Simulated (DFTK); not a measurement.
# NbB2 (P6/mmm) in DFTK: equation of state

Aim: energy against volume of NbB2 in PBEsol, for its equilibrium volume and stiffness.

All numbers are computed with DFTK 0.8.2; they aren't measurements. Logs are shortened: lines on timing, memory, paths and dates and some standing lists are left out, and cuts for length are marked.

### 1 Starting point

It takes space group P6/mmm (No. 191, hexagonal). The conventional cell has a = 3.086 Å, b = 3.086 Å, c = 3.306 Å, α = 90.00°, β = 90.00°, γ = 120.00°. Nb (site symmetry 6/mmm) has 12 B at 2.43 Å as nearest neighbours. B (site symmetry -6m2) is surrounded by 3 B at 1.78 Å.

### 2 Equation of state, PBEsol

run.jl

```julia
using DFTK
using PseudoPotentialData
using Unitful, UnitfulAtomic
using LinearAlgebra, Printf
include("save.jl")
disable_threading()

# lattice vectors are the columns
lattice = austrip(1u"Å") * [         3.086         -1.543            0.0;
                      0.0   2.6725543961            0.0;
                      0.0            0.0          3.306]
symbols   = [:Nb, :B, :B]
positions = [[0.0, 0.0, 0.0],
             [0.6666666667, 0.3333333333, 0.5],
             [0.3333333333, 0.6666666667, 0.5]]
pseudopotentials = PseudoFamily("dojo.nc.sr.pbesol.v0_4_1.standard.upf")
elements = Dict(s => ElementPsp(s, pseudopotentials) for s in unique(symbols))
atoms    = [elements[s] for s in symbols]

build_model(lattice, positions; symmetries=true) =
    model_DFT(lattice, atoms, positions;
              functionals=PBEsol(),
              temperature=austrip(0.05u"eV"),
              smearing=Smearing.FermiDirac(),
              symmetries)
Ecut  = 41.0  # hartree
kgrid = [10, 10, 8]
tol   = 1e-6
to_GPa = ustrip(uconvert(u"GPa", 1u"hartree/bohr^3"))

results["points"] = []
for scale in [0.94, 0.96, 0.98, 1.0, 1.02, 1.04, 1.06]
    println("\n=== scale = ", scale)
    model = build_model(cbrt(scale) * lattice, positions)
    basis = PlaneWaveBasis(model; Ecut, kgrid)
    t0 = time()
    scfres = self_consistent_field(basis;
                                   tol,
                                   nbandsalg=AdaptiveBands(model; n_bands_converge=14))
    seconds = time() - t0
    @printf "SCF: %d iterations, %.1f s\n" scfres.n_iter seconds
    forces = compute_forces_cart(scfres)
    stress = compute_stresses_cart(scfres)
    @printf "V = %.5f Å^3  F = %.8f Ha  max force = %.5f eV/Å  p = %.4f GPa\n" ustrip(auconvert(u"Å^3", model.unit_cell_volume)) scfres.energies.total ustrip(auconvert(u"eV/Å", maximum(norm, forces))) (-tr(stress) / 3 * to_GPa)
    push!(results["points"], save_scf!(scfres; forces, stress, d=Dict{String,Any}("seconds" => seconds, "n_matvec" => get(scfres, :n_matvec, 0))))
end

# third-order Birch-Murnaghan fit in x = V^(-2/3)
V = [0.94, 0.96, 0.98, 1.0, 1.02, 1.04, 1.06] * abs(det(lattice))
E = [p["total"] for p in results["points"]]
x = V .^ (-2 / 3)
c = [x .^ 0 x x .^ 2 x .^ 3] \ E
Δ = c[3]^2 - 3c[2] * c[4]
if Δ > 0
    x0 = (-c[3] + sqrt(Δ)) / 3c[4]
    B0 = 4 / 9 * x0^(7 / 2) * (2c[3] + 6c[4] * x0)
    @printf "V0 = %.4f Å^3  B0 = %.2f GPa\n" ustrip(auconvert(u"Å^3", x0^(-3 / 2))) B0 * to_GPa
end
```

Potentials or basis: dojo.nc.sr.pbesol.v0_4_1.standard.upf (PBEsol).

Command:

```bash
julia --threads=1 run.jl  # save.jl only writes the numbers to a file and isn't shown; printed stress counts tension as positive; times include loading and compiling
```

Output:

```text
=== scale = 0.94
n     Energy            log10(ΔE)   log10(Δρ)   Diag   Δtime
---   ---------------   ---------   ---------   ----   ------
  1   -67.92876542135                   -0.49    4.9    7.92s
  2   -68.20166784197       -0.56       -1.20    3.0    4.91s
  3   -68.20754109675       -2.23       -1.63    3.2    5.13s
  4   -68.20776373160       -3.65       -2.56    1.4    3.90s
  5   -68.20777441092       -4.97       -2.98    3.3    5.08s
  6   -68.20777460734       -6.71       -3.87    1.6    3.68s
  7   -68.20777462352       -7.79       -4.30    3.3    5.14s
  8   -68.20777462528       -8.76       -5.03    2.0    4.08s
  9   -68.20777462539       -9.94       -5.78    2.8    4.59s
 10   -68.20777462540      -11.63       -6.45    2.8    4.53s
SCF: 10 iterations, 50.3 s
V = 25.63027 Å^3  F = -68.20777463 Ha  max force = 0.00000 eV/Å  p = 22.3401 GPa

=== scale = 0.96
n     Energy            log10(ΔE)   log10(Δρ)   Diag   Δtime
---   ---------------   ---------   ---------   ----   ------
[... 50 further cycles ...]
  1   -67.91652074563                   -0.50    5.0    8.05s
  2   -68.19936016955       -0.55       -1.14    3.0    4.93s
  3   -68.20871087480       -2.03       -1.55    3.2    5.53s
  4   -68.20920300128       -3.31       -2.37    1.9    5.53s
  5   -68.20921957036       -4.78       -2.78    2.8    4.93s
  6   -68.20922080853       -5.91       -3.82    2.1    4.45s
  7   -68.20922087229       -7.20       -4.16    3.8    5.96s
  8   -68.20922087664       -8.36       -4.79    1.9    4.10s
  9   -68.20922087681       -9.78       -5.41    2.3    4.47s
 10   -68.20922087682      -10.81       -6.35    2.7    5.36s
SCF: 10 iterations, 54.6 s
V = 28.90222 Å^3  F = -68.20922088 Ha  max force = 0.00000 eV/Å  p = -14.8907 GPa
V0 = 27.3573 Å^3  B0 = 301.58 GPa
```

It took 12 min on 1 thread of Intel Xeon 6975P-C (Granite Rapids), shared host; peak memory 2 GiB.

Results:

| Property | Result |
| --- | --- |
| Equilibrium volume | 9.12 Å³/atom |
| Bulk modulus at fixed shape and positions | 302 GPa |
| Pressure derivative of the bulk modulus | 4.0 |

Energy against volume, from the lowest point:
```
volume (Å³/atom)  energy (meV/atom)
           8.543              38.01
           8.725              17.13
           8.907               4.73
           9.089               0.00
           9.271               2.21
           9.452              10.70
           9.634              24.89
```

Caveat: the cell was scaled at fixed shape and fractional positions, which overstates the stiffness of a crystal with free parameters, most of all of layers and chains.

### 3 Single point, PBEsol, 8.54 Å³/atom (volume scaled by 0.94)

run.jl is that of step 2.

Potentials or basis: dojo.nc.sr.pbesol.v0_4_1.standard.upf (PBEsol).

Command:

```bash
julia --threads=1 run.jl  # one pass of the loop, scale = 0.94; save.jl only writes the numbers to a file and isn't shown; printed stress counts tension as positive; times include loading and compiling
```

Wall time 50 s (1 thread of Intel Xeon 6975P-C (Granite Rapids), shared host).

The run converged. Its results:

```yaml
Free_energy: -1856.0281 eV
Pressure: 22.3 GPa
Band_gap_on_the_k_mesh: none (metal or under the smearing width)
```

### 4 Single point, PBEsol, 8.73 Å³/atom (volume scaled by 0.96)

run.jl is that of step 3.

Command:

```bash
julia --threads=1 run.jl  # one pass of the loop, scale = 0.96; save.jl only writes the numbers to a file and isn't shown; printed stress counts tension as positive; times include loading and compiling
```

Run time: 47 s. Hardware: 1 thread of Intel Xeon 6975P-C (Granite Rapids), shared host.

The run converged. Its results:

- Free energy: -1856.0907 eV
- Pressure: 14.5 GPa
- Band gap on the k mesh: none (metal or under the smearing width)

### 5 Single point, PBEsol, 8.91 Å³/atom (volume scaled by 0.98)

run.jl is that of step 4.

Command:

```bash
julia --threads=1 run.jl  # one pass of the loop, scale = 0.98; save.jl only writes the numbers to a file and isn't shown; printed stress counts tension as positive; times include loading and compiling
```

Run time: 47 s. Hardware: 1 thread of Intel Xeon 6975P-C (Granite Rapids), shared host.

The run converged. Its results:

| Item | Value |
| --- | --- |
| Free energy | -1856.1279 eV |
| Pressure | 7.4 GPa |
| Band gap on the k mesh | none (metal or under the smearing width) |

### 6 Single point, PBEsol, 9.09 Å³/atom

run.jl is that of step 5.

Potentials or basis: dojo.nc.sr.pbesol.v0_4_1.standard.upf (PBEsol).

Command:

```bash
julia --threads=1 run.jl  # one pass of the loop, scale = 1.0; save.jl only writes the numbers to a file and isn't shown; printed stress counts tension as positive; times include loading and compiling
```

Wall time 47 s (1 thread of Intel Xeon 6975P-C (Granite Rapids), shared host).

Results (log left out):

```yaml
Free_energy: -1856.1421 eV
Pressure: 1.0 GPa
Band_gap_on_the_k_mesh: none (metal or under the smearing width)
```

### 7 Single point, PBEsol, 9.27 Å³/atom (volume scaled by 1.02)

run.jl is that of step 6.

Command:

```bash
julia --threads=1 run.jl  # one pass of the loop, scale = 1.02; save.jl only writes the numbers to a file and isn't shown; printed stress counts tension as positive; times include loading and compiling
```

Wall time 53 s (1 thread of Intel Xeon 6975P-C (Granite Rapids), shared host).

It converged, with:

| Property | Result |
| --- | --- |
| Free energy | -1856.1355 eV |
| Pressure | -4.8 GPa |
| Band gap on the k mesh | none (metal or under the smearing width) |

### 8 Single point, PBEsol, 9.45 Å³/atom (volume scaled by 1.04)

run.jl is that of step 7.

Command:

```bash
julia --threads=1 run.jl  # one pass of the loop, scale = 1.04; save.jl only writes the numbers to a file and isn't shown; printed stress counts tension as positive; times include loading and compiling
```

Wall time 54 s (1 thread of Intel Xeon 6975P-C (Granite Rapids), shared host).

It converged, with:

```
Free energy            : -1856.1100 eV
Pressure               : -10.1 GPa
Band gap on the k mesh : none (metal or under the smearing width)
```

### 9 Single point, PBEsol, 9.63 Å³/atom (volume scaled by 1.06)

run.jl is that of step 8.

Potentials or basis: dojo.nc.sr.pbesol.v0_4_1.standard.upf (PBEsol).

Command:

```bash
julia --threads=1 run.jl  # one pass of the loop, scale = 1.06; save.jl only writes the numbers to a file and isn't shown; printed stress counts tension as positive; times include loading and compiling
```

It took 55 s on 1 thread of Intel Xeon 6975P-C (Granite Rapids), shared host.

The run converged. Its results:

- Free energy: -1856.0675 eV
- Pressure: -14.9 GPa
- Band gap on the k mesh: none (metal or under the smearing width)
